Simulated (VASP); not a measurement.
A run of VASP 6.6.1:

Contents of INCAR:

```
SYSTEM = SrB6
ALGO     = Normal         ! electronic algorithm
EDIFF    = 1E-7           ! SCF threshold, eV
ENCUT    = 520            ! plane-wave cutoff, eV
GGA      = PE             ! functional
ISIF     = 2              ! what is computed and relaxed
ISMEAR   = 0              ! smearing method
LASPH    = .TRUE.         ! aspherical terms in the spheres
LCHARG   = .FALSE.        ! write CHGCAR
LREAL    = .FALSE.        ! projectors in reciprocal space
LWAVE    = .FALSE.        ! write WAVECAR
NBANDS   = 23             ! bands
NELM     = 60             ! most SCF steps
PREC     = Accurate       ! precision mode
SIGMA    = 0.1            ! smearing width, eV
```

File KPOINTS:

```
k-points
0
G
  4 4 4
  0 0 0
```

File POSCAR:

```
SrB6
1.0
    4.1902060500      0.0000000000      0.0000000000
    0.0000000000      4.1902060500      0.0000000000
    0.0000000000      0.0000000000      4.1902060500
Sr B
1 6
Direct
    0.0000000000      0.0000000000      0.0000000000
    0.2031388100      0.5000000000      0.5000000000
    0.5000000000      0.5000000000      0.7968611700
    0.5000000000      0.5000000000      0.2031388100
    0.5000000000      0.2031388100      0.5000000000
    0.5000000000      0.7968611700      0.5000000000
    0.7968611700      0.5000000000      0.5000000000
```

Potentials or basis: VASP PAW PBE potentials, release 64 (Sr_sv, B).

Run with:

```console
$ cat potpaw_PBE.64/Sr_sv/POTCAR potpaw_PBE.64/B/POTCAR > POTCAR
$ mpirun -np 1 vasp_std > vasp.out
```

Hardware: 1 thread of AMD EPYC 9R45 (Zen 5), with other jobs on the host.

**Question.** Estimate the wall time of this run.

**Answer.** It took 12 s on 1 thread of AMD EPYC 9R45 (Zen 5), on a shared host, peak memory 0.14 GiB. Counts: scf iterations 18, k points 10.
